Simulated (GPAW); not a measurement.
The system is Pd.

```
CELL_PARAMETERS angstrom
0.00000 1.94650 1.94650
1.94650 0.00000 1.94650
1.94650 1.94650 0.00000
ATOMIC_POSITIONS crystal
Pd 0.00000 0.00000 0.00000
```

```yaml
Program: GPAW 26.7.0
Task: relaxation of cell and atoms
Functional: PBEsol
Dispersion: D4
Potentials_or_basis: PAW data sets generated in the run's folder for this functional
Cutoff: 600 eV
Basis: pw
k_mesh: 12 × 12 × 12
Occupations: fermi-dirac, width 0.05 eV
Spin: no spin polarisation
```

At the start: pressure -5.4 GPa; volume 14.75 Å³/atom.

Where does the relaxation end?

Over 3 steps the energy falls by 7.1 meV/atom and the volume is 14.36 Å³/atom (-2.7 %); space group Fm-3m (No. 225, to 0.05 Å).

Step by step:
```csv
step,energy change (eV),largest force (eV/Å),pressure (GPa),volume (Å³)
1,0.0000,0.0000,-5.38,14.75
2,-0.0067,0.0000,-1.20,14.44
3,-0.0071,0.0000,0.06,14.35
```

Final structure:
```cif
data_structure
_symmetry_space_group_name_H-M 'P 1'
_symmetry_Int_Tables_number 1
_cell_length_a 2.7280
_cell_length_b 2.7280
_cell_length_c 2.7280
_cell_angle_alpha 60.000
_cell_angle_beta 60.000
_cell_angle_gamma 60.000
_cell_volume 14.36
loop_
_atom_site_label
_atom_site_type_symbol
_atom_site_fract_x
_atom_site_fract_y
_atom_site_fract_z
_atom_site_occupancy
Pd1 Pd 0.00000 0.00000 0.00000 1
```

Caveat: the real-space grid changes only in steps as the cell moves; pairwise dispersion overbinds metals, which lowers pressure and volume.

The PBEsol+D4 cell relaxation behind this took 37 s of wall time on one thread of Arm Neoverse V1. The host was shared with other jobs.
